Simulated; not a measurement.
# Troubleshooting: YbAg

System: YbAg, an experimental structure (space group Pm-3m); the cell holds 2 atoms. Source: COD entry 2310067, which need not be the ambient phase.

The calculation used DFT, r2SCAN, PAW, plane waves, scalar-relativistic.

```yaml
crystal:
  lattice:
    - [3.6787, 0.0, 0.0]
    - [0.0, 3.6787, 0.0]
    - [0.0, 0.0, 3.6787]
  atoms:
    - { symbol: Ag, position: [0.0, 0.0, 0.0] }
    - { symbol: Yb, position: [0.5, 0.5, 0.5], spin: 1.0 }
magnetization:
  spin_polarized: true
hamiltonian:
  xc: r2scan
  pseudopotentials: { kind: paw }
basis:
  ecutwfc: 500
kpoints:
  mp_grid: { grid: [7, 7, 7] }
scf:
  occupations: { method: fermi_dirac, width: 0.1 }
  lower_state_search: "off"
  algorithm: density_mixing
  max_iter: 100
  mixing: { algorithm: anderson, ndim: 1, beta: 0.7, preconditioner: kerker }
output:
  forces: true
  stress: true
```

The starting density is a sum of atomic densities.

Spin–orbit coupling is left out, so orbital moments of the f shell are missing. A semilocal functional without U tends to delocalise d and f electrons. The cell's symmetry can hold the f shell in a filling that isn't the lowest. With one magnetic atom in the cell its copies can only be parallel; orders in a larger cell may lie lower. Only one magnetic start was run, with no search, so the state need not be the lowest.

The run was started with:
```sh
dft run input.yaml --threads 2 --pin off --max-ram 5120MiB --backend cpu --events-out ev --progress --plain --runs-dir out
```

Wall time and machine: 2.3 min on 2 threads of Arm Neoverse V1 (shared host), peak memory 0.39 GiB.

```
SCF iter   1: F=-21407.835129 eV  HF=-21410.752905 eV  |F-HF|=2.92e0  |Δ(HF+E_count)|=         —  Δρ=7.37e-2 (↑3.74e-2 ↓7.37e-2)  dr2=2.84e0  dr2_τ=1.60e-2  dr2_m=9.73e-1  M=0.082 μB ∫|m|=0.105 μB  β_m=0.70  ethr=3.10e-3  ⟨swp⟩=5.7  Hψ=5331  notcnv=0
SCF iter   2: F=-21240.592770 eV  HF=-21416.756114 eV  |F-HF|=1.76e2  |Δ(HF+E_count)|=    6.00e0  Δρ=4.09e-1 (↑1.34e-1 ↓4.09e-1)  dr2=1.23e2  dr2_τ=4.92e-2  dr2_m=8.89e0  M=2.298 μB ∫|m|=2.308 μB  β_m=1.00  ethr=3.10e-3  ⟨swp⟩=5.4  Hψ=3497  notcnv=0
SCF iter   3: F=-21205.825770 eV  HF=-21540.814094 eV  |F-HF|=3.35e2  |Δ(HF+E_count)|=    1.24e2  Δρ=4.04e-1 (↑1.21e-1 ↓4.04e-1)  dr2=1.05e2  dr2_τ=1.27e0  dr2_m=9.85e0  M=0.588 μB ∫|m|=0.602 μB  β_m=0.70  ethr=3.10e-3  ⟨swp⟩=5.0  Hψ=5043  notcnv=0
SCF iter   4: F=-19445.520706 eV  HF=-21670.463828 eV  |F-HF|=2.22e3  |Δ(HF+E_count)|=    1.30e2  Δρ=9.94e-1 (↑9.94e-1 ↓9.00e-1)  dr2=1.46e3  dr2_τ=2.03e0  dr2_m=1.05e0  M=0.242 μB ∫|m|=0.246 μB  β_m=0.70  ethr=3.10e-3  ⟨swp⟩=14.2  Hψ=5397  notcnv=0  defer=37
SCF iter   5: F=-19071.370378 eV  HF=-22584.591553 eV  |F-HF|=3.51e3  |Δ(HF+E_count)|=    9.14e2  Δρ=1.04e0 (↑1.01e0 ↓1.04e0)  dr2=2.42e3  dr2_τ=1.03e2  dr2_m=1.38e-1  M=0.090 μB ∫|m|=0.091 μB  β_m=0.70  ethr=3.10e-3  ⟨swp⟩=9.0  Hψ=7870  notcnv=0  defer=8
SCF iter   6: F=-18835.035125 eV  HF=-22082.930022 eV  |F-HF|=3.25e3  |Δ(HF+E_count)|=    5.02e2  Δρ=1.03e0 (↑1.03e0 ↓1.03e0)  dr2=2.22e3  dr2_τ=1.34e2  dr2_m=1.06e-2  M=0.037 μB ∫|m|=0.040 μB  β_m=0.70  ethr=3.10e-3  ⟨swp⟩=13.1  Hψ=11352  notcnv=1  defer=15
SCF iter   7: F=-19152.755186 eV  HF=-22508.533321 eV  |F-HF|=3.36e3  |Δ(HF+E_count)|=    4.26e2  Δρ=1.03e0 (↑1.02e0 ↓1.03e0)  dr2=2.30e3  dr2_τ=1.24e2  dr2_m=1.44e-3  M=0.024 μB ∫|m|=0.025 μB  β_m=0.70  ethr=3.10e-3  ⟨swp⟩=10.6  Hψ=11101  notcnv=0  defer=11
SCF iter   8: F=-18793.425444 eV  HF=-22104.344140 eV  |F-HF|=3.31e3  |Δ(HF+E_count)|=    4.04e2  Δρ=1.03e0 (↑1.03e0 ↓1.03e0)  dr2=2.27e3  dr2_τ=1.34e2  dr2_m=2.35e-4  M=0.004 μB ∫|m|=0.006 μB  β_m=0.70  ethr=3.10e-3  ⟨swp⟩=11.1  Hψ=10022  notcnv=0  defer=8
SCF iter   9: F=-19154.672395 eV  HF=-22500.944015 eV  |F-HF|=3.35e3  |Δ(HF+E_count)|=    3.97e2  Δρ=1.03e0 (↑1.03e0 ↓1.03e0)  dr2=2.30e3  dr2_τ=1.26e2  dr2_m=1.33e-4  M=0.019 μB ∫|m|=0.020 μB  β_m=0.70  ethr=3.10e-3  ⟨swp⟩=9.7  Hψ=10694  notcnv=0  defer=9
SCF iter  10: F=-18780.152920 eV  HF=-22110.146141 eV  |F-HF|=3.33e3  |Δ(HF+E_count)|=    3.91e2  Δρ=1.03e0 (↑1.03e0 ↓1.03e0)  dr2=2.28e3  dr2_τ=1.35e2  dr2_m=1.31e-4  M=0.000 μB ∫|m|=0.002 μB  β_m=0.70  ethr=3.10e-3  ⟨swp⟩=10.9  Hψ=10068  notcnv=1  defer=5
[... 80 iterations left out ...]
SCF iter  91: F=-19157.867690 eV  HF=-22497.264344 eV  |F-HF|=3.34e3  |Δ(HF+E_count)|=    3.85e2  Δρ=1.03e0 (↑1.03e0 ↓1.03e0)  dr2=2.29e3  dr2_τ=1.26e2  dr2_m=2.91e-7  M=-0.000 μB ∫|m|=0.001 μB  β_m=1.96  ethr=3.10e-3  ⟨swp⟩=10.0  Hψ=10545  notcnv=0  defer=6
SCF iter  92: F=-18773.842408 eV  HF=-22112.619238 eV  |F-HF|=3.34e3  |Δ(HF+E_count)|=    3.85e2  Δρ=1.03e0 (↑1.03e0 ↓1.03e0)  dr2=2.29e3  dr2_τ=1.35e2  dr2_m=1.23e-6  M=0.000 μB ∫|m|=0.003 μB  β_m=0.70  ethr=3.10e-3  ⟨swp⟩=10.9  Hψ=10032  notcnv=1  defer=11
SCF iter  93: F=-19157.769820 eV  HF=-22497.266905 eV  |F-HF|=3.34e3  |Δ(HF+E_count)|=    3.85e2  Δρ=1.03e0 (↑1.03e0 ↓1.03e0)  dr2=2.29e3  dr2_τ=1.26e2  dr2_m=4.39e-6  M=-0.003 μB ∫|m|=0.003 μB  β_m=0.70  ethr=3.10e-3  ⟨swp⟩=9.1  Hψ=10022  notcnv=1  defer=5
SCF iter  94: F=-18773.688340 eV  HF=-22112.712798 eV  |F-HF|=3.34e3  |Δ(HF+E_count)|=    3.85e2  Δρ=1.03e0 (↑1.03e0 ↓1.03e0)  dr2=2.29e3  dr2_τ=1.35e2  dr2_m=3.12e-6  M=-0.000 μB ∫|m|=0.002 μB  β_m=0.71  ethr=3.10e-3  ⟨swp⟩=10.4  Hψ=9664  notcnv=1  defer=9
SCF iter  95: F=-19157.755402 eV  HF=-22497.290500 eV  |F-HF|=3.34e3  |Δ(HF+E_count)|=    3.85e2  Δρ=1.03e0 (↑1.03e0 ↓1.03e0)  dr2=2.29e3  dr2_τ=1.26e2  dr2_m=3.51e-6  M=-0.003 μB ∫|m|=0.003 μB  β_m=0.70  ethr=3.10e-3  ⟨swp⟩=9.2  Hψ=9870  notcnv=0  defer=7
SCF iter  96: F=-18773.781094 eV  HF=-22112.686227 eV  |F-HF|=3.34e3  |Δ(HF+E_count)|=    3.85e2  Δρ=1.03e0 (↑1.03e0 ↓1.03e0)  dr2=2.29e3  dr2_τ=1.35e2  dr2_m=4.14e-6  M=0.000 μB ∫|m|=0.001 μB  β_m=0.70  ethr=3.10e-3  ⟨swp⟩=10.0  Hψ=9419  notcnv=0  defer=10
SCF iter  97: F=-19157.875871 eV  HF=-22497.268627 eV  |F-HF|=3.34e3  |Δ(HF+E_count)|=    3.85e2  Δρ=1.03e0 (↑1.03e0 ↓1.03e0)  dr2=2.29e3  dr2_τ=1.26e2  dr2_m=2.13e-6  M=-0.002 μB ∫|m|=0.002 μB  β_m=0.70  ethr=3.10e-3  ⟨swp⟩=9.2  Hψ=9481  notcnv=0  defer=9
SCF iter  98: F=-18773.642998 eV  HF=-22112.633674 eV  |F-HF|=3.34e3  |Δ(HF+E_count)|=    3.85e2  Δρ=1.03e0 (↑1.03e0 ↓1.03e0)  dr2=2.29e3  dr2_τ=1.35e2  dr2_m=1.53e-6  M=0.000 μB ∫|m|=0.001 μB  β_m=0.70  ethr=3.10e-3  ⟨swp⟩=3.0  Hψ=12306  notcnv=0
SCF iter  99: F=-19157.341950 eV  HF=-22497.281163 eV  |F-HF|=3.34e3  |Δ(HF+E_count)|=    3.85e2  Δρ=1.03e0 (↑1.03e0 ↓1.03e0)  dr2=2.29e3  dr2_τ=1.26e2  dr2_m=2.42e-6  M=-0.003 μB ∫|m|=0.003 μB  β_m=0.70  ethr=3.10e-3  ⟨swp⟩=9.7  Hψ=21713  notcnv=0
SCF iter 100: F=-18773.421931 eV  HF=-22112.811069 eV  |F-HF|=3.34e3  |Δ(HF+E_count)|=    3.84e2  Δρ=1.03e0 (↑1.03e0 ↓1.03e0)  dr2=2.29e3  dr2_τ=1.36e2  dr2_m=2.61e-6  M=0.000 μB ∫|m|=0.000 μB  β_m=0.70  ethr=3.10e-3  ⟨swp⟩=15.2  Hψ=29682  notcnv=0
did not converge after 100 iterations: dr2 = 2.29e3 (threshold 1.00e-7), under the density mixer `anderson` [...]
```

Q: What is the cause, and what cures it?

A: The run falls into a cycle of 2 steps and the residual stays around 2e+03 eV: the energy estimate swings by 380 eV, as each step overshoots and the next one undoes it. The setting at fault is “linear mixing, β 0.7, Kerker”: with the default settings (Broyden mixing, preconditioner Kerker) the same cell converges in 39 iterations, non-magnetic, no gap on the k-mesh. Simple mixing is stable only while β stays under 2 divided by the largest eigenvalue of the (preconditioned) dielectric matrix; here it overshoots. Changes that cure it: a switch to direct minimisation allowed after 20 iterations, with a limit of 100 (60 iterations); mixing history raised to 8 (39 iterations). No help: preconditioner removed (cycles, last residual 2e+04 eV); β lowered to 0.175 (cycles, last residual 4e-01 eV).
